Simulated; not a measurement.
The cell is Zn2SnO4 (Imma) from a database structure; cell and atoms were relaxed with r2SCAN. The symmetry is Imma (No. 74, orthorhombic); a = 5.994 Å, b = 6.235 Å, c = 8.676 Å in the conventional setting, 11.58 Å³ an atom. Zn is surrounded by 4 O at 1.98–2.02 Å; Zn is surrounded by 6 O at 2.09–2.16 Å; Sn is surrounded by 6 O at 2.04–2.09 Å; O is surrounded by 3 Zn at 1.98–2.09 Å and 1 Sn at 2.04 Å; O is surrounded by 2 Zn at 2.02–2.16 Å and 2 Sn at 2.09 Å.

```yaml
crystal:
  lattice:
    - [-2.99725, 3.11756, 4.33799]
    - [2.99725, -3.11756, 4.33799]
    - [2.99725, 3.11756, -4.33799]
  atoms:
    - { symbol: Zn, position: [0.39112, 0.14112, 0.25000] }
    - { symbol: Zn, position: [0.60888, 0.85888, 0.75000] }
    - { symbol: Zn, position: [0.00000, 0.50000, 0.00000] }
    - { symbol: Zn, position: [0.00000, 0.00000, 0.50000] }
    - { symbol: Sn, position: [0.50000, 0.50000, 0.00000] }
    - { symbol: Sn, position: [0.00000, 0.50000, 0.50000] }
    - { symbol: O, position: [0.75151, 0.73472, 0.01679] }
    - { symbol: O, position: [0.21794, 0.73472, 0.48321] }
    - { symbol: O, position: [0.75084, 0.26751, 0.01666] }
    - { symbol: O, position: [0.75084, 0.73418, 0.48334] }
    - { symbol: O, position: [0.24916, 0.26582, 0.51666] }
    - { symbol: O, position: [0.24916, 0.73249, 0.98334] }
    - { symbol: O, position: [0.78206, 0.26528, 0.51679] }
    - { symbol: O, position: [0.24849, 0.26528, 0.98321] }
```

4 runs of the program on this cell differ in the functional (and in the settings that go with it). Levels are in eV from each run's valence top; v1 is the last filled band, c1 the first empty one.

Run A, mean stress -0.1 GPa (compression positive):
```
point     v4     v3     v2     v1    c1    c2
    Γ  -0.49  -0.46  -0.30   0.00  3.52  7.03
    X  -1.34  -1.21  -0.41  -0.03  6.78  7.81
   F₂  -1.41  -1.07  -0.45  -0.28  6.86  7.98
   Y₀  -1.21  -1.14  -0.75  -0.04  7.04  7.59
    R  -0.90  -0.57  -0.54  -0.44  6.10  6.97
    W  -0.96  -0.96  -0.71  -0.71  7.41  7.41
```

Run B, mean stress 0.0 GPa (compression positive):
```
point     v4     v3     v2     v1    c1    c2
    Γ  -0.48  -0.45  -0.31   0.00  1.59  4.98
    X  -1.40  -1.31  -0.39  -0.03  4.68  5.67
   F₂  -1.38  -1.10  -0.44  -0.26  4.77  5.86
   Y₀  -1.32  -1.14  -0.70  -0.05  4.93  5.45
    R  -0.89  -0.60  -0.52  -0.44  4.06  4.90
    W  -0.92  -0.92  -0.72  -0.72  5.28  5.28
```

Run C, mean stress +7.1 GPa (compression positive):
```
point     v4     v3     v2     v1    c1    c2
    Γ  -0.46  -0.44  -0.33   0.00  1.05  4.38
    X  -1.40  -1.28  -0.41  -0.03  4.10  5.06
   F₂  -1.35  -1.08  -0.46  -0.26  4.18  5.26
   Y₀  -1.29  -1.14  -0.72  -0.05  4.33  4.82
    R  -0.88  -0.59  -0.53  -0.45  3.49  4.33
    W  -0.92  -0.92  -0.70  -0.70  4.66  4.66
```

Run D, mean stress +0.1 GPa (compression positive):
```
point     v4     v3     v2     v1    c1    c2
    Γ  -0.49  -0.47  -0.30   0.00  2.82  6.27
    X  -1.34  -1.21  -0.40  -0.03  6.01  7.05
   F₂  -1.40  -1.06  -0.45  -0.28  6.09  7.22
   Y₀  -1.20  -1.13  -0.74  -0.04  6.27  6.82
    R  -0.90  -0.57  -0.54  -0.45  5.35  6.22
    W  -0.96  -0.96  -0.71  -0.71  6.64  6.64
```

Question: Match the runs to PBE, r2SCAN, HSE06, PBE0.

Answer: A is PBE0, B is r2SCAN, C is PBE, D is HSE06. In order of the gap: PBE 1.05, r2SCAN 1.59, HSE06 2.82, PBE0 3.52 eV.

No spin polarisation and no zero-point or thermal motion.

The runs are scalar-relativistic, without spin-orbit coupling.

The program warns that its thresholds are loose for a hybrid's stress.

The meshes of the hybrids are coarse, so their gaps aren't converged to the digits shown.

Wall-clock times with 14 atoms in the input: r2SCAN single point, 15 s; PBE band structure, 15 s; r2SCAN relaxation, 31 s; PBE relaxation, 32 s; PBE0 single point, 3.1 min; HSE06 single point, 3.4 min. They ran on one NVIDIA H100 GPU, with 2 threads of AMD EPYC 7R13 (Zen 3). Each time covers all that its run computed. The hosts were shared with other jobs. The program was a development build.
